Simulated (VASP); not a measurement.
A run of VASP 6.6.1 is set up as follows.

The input INCAR:

```
PREC = Accurate ; ENCUT = 800
EDIFF = 1E-8 ; ISMEAR = 0
SIGMA = 0.01 ; LREAL = False
LASPH = True ; NELM = 100
ALGO = Normal ; ISIF = 2
LWAVE = False ; LCHARG = False
GGA = CA ; LEPSILON = True
```

Contents of KPOINTS:

```
Automatic mesh
0
Gamma
  11 11 8
```

POSCAR

```
ZrO2
1.0
    3.5961000000      0.0000000000      0.0000000000
    0.0000000000      3.5961000000      0.0000000000
    0.0000000000      0.0000000000      5.1770000000
Zr O
2 4
Direct
    0.5000000000      0.5000000000      0.5000000000
    0.0000000000      0.0000000000      0.0000000000
    0.5000000000      0.0000000000      0.7970000000
    0.5000000000      0.0000000000      0.2970000000
    0.0000000000      0.5000000000      0.7030000000
    0.0000000000      0.5000000000      0.2030000000
```

Potentials or basis: VASP PAW LDA potentials, release 64 (Zr_sv, O).

The run is started by

```console
$ cat potpaw_LDA.64/Zr_sv/POTCAR potpaw_LDA.64/O/POTCAR > POTCAR
$ mpirun -np 1 vasp_std > vasp.out
```

Task: Predict the electronic dielectric tensor (diagonal).

Result: 5.80, 5.80, 5.20.

Task: Predict the Born charges (mean of the diagonal).

Result: Zr +5.49; O -2.75 e.

Task: Predict the band gap on the k mesh.

Result: 3.90 eV, indirect (least direct gap 4.01 eV).

Born effective charge tensors (e):
atom 1, Zr
```
5.75 0.00 0.00
0.00 5.75 0.00
0.00 0.00 4.98
```
atom 2, Zr
```
5.75 0.00 0.00
0.00 5.75 0.00
0.00 0.00 4.98
```
atom 3, O
```
-3.61  0.00  0.00
 0.00 -2.14  0.00
 0.00  0.00 -2.49
```
atom 4, O
```
-2.14  0.00  0.00
 0.00 -3.61  0.00
 0.00  0.00 -2.49
```
atom 5, O
```
-3.61  0.00  0.00
 0.00 -2.14  0.00
 0.00  0.00 -2.49
```
atom 6, O
```
-2.14  0.00  0.00
 0.00 -3.61  0.00
 0.00  0.00 -2.49
```

Caveat: an odd mesh through Γ misses points on the zone boundary, where band edges often lie. Expect the measured gap to be larger: semilocal functionals such as LDA lack the derivative discontinuity.

The VASP run behind this (6 atoms in its input) needed 64 min of wall time on one MPI rank of Intel Xeon Platinum 8488C (Sapphire Rapids). The host was shared, so the time is rough.
